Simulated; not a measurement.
Crystal: ScAs.

```
CELL_PARAMETERS angstrom
0.00000 2.73200 2.73200
2.73200 0.00000 2.73200
2.73200 2.73200 0.00000
ATOMIC_POSITIONS crystal
As 0.50000 0.50000 0.50000
Sc 0.00000 0.00000 0.00000
```

| Quantity | Value |
| --- | --- |
| Program | unnamed code |
| Task | relaxation of cell and atoms |
| Functional | RPBE |
| Potentials or basis | all-electron LAPW, scalar-relativistic |
| Basis error allowed | 0.001 eV/atom |
| k mesh | 8 × 8 × 8 |
| Occupations | fermi-dirac, width 0.05 eV |
| Spin | no spin polarisation |

At the start: volume 20.39 Å³/atom.

**Question.** How do energy, volume and symmetry change on relaxing?

**Answer.** Over 5 steps the energy falls by 8.4 meV/atom and the volume is 21.21 Å³/atom (+4.0 %); space group Fm-3m (No. 225, to 0.05 Å).

Step by step:
| step | energy change (eV) | largest force (eV/Å) | volume (Å³) |
| --- | --- | --- | --- |
| 1 | 0.0000 | 0.0000 | 40.78 |
| 2 | -0.0098 | 0.0000 | 43.54 |
| 3 | -0.0168 | 0.0000 | 42.48 |
| 4 | -0.0169 | 0.0000 | 42.42 |
| 5 | -0.0169 | 0.0000 | 42.42 |

Final structure:
```
As Sc
1.0
     0.00000    2.76804    2.76804
     2.76804    0.00000    2.76804
     2.76804    2.76804    0.00000
As Sc
1 1
Cartesian
  2.7680 2.7680 2.7680
  0.0000 0.0000 0.0000
```

Time and hardware: the RPBE cell relaxation behind this (2 atoms in its input) needed 21 s on one thread of Arm Neoverse V1, with a peak memory of 0.29 GiB. Command: `dft run input.yaml --threads 1 --pin off --max-ram 3072MiB --backend cpu --events-out ev --progress --plain --runs-dir out`. The host was shared, so the time is rough. The program was a development build.
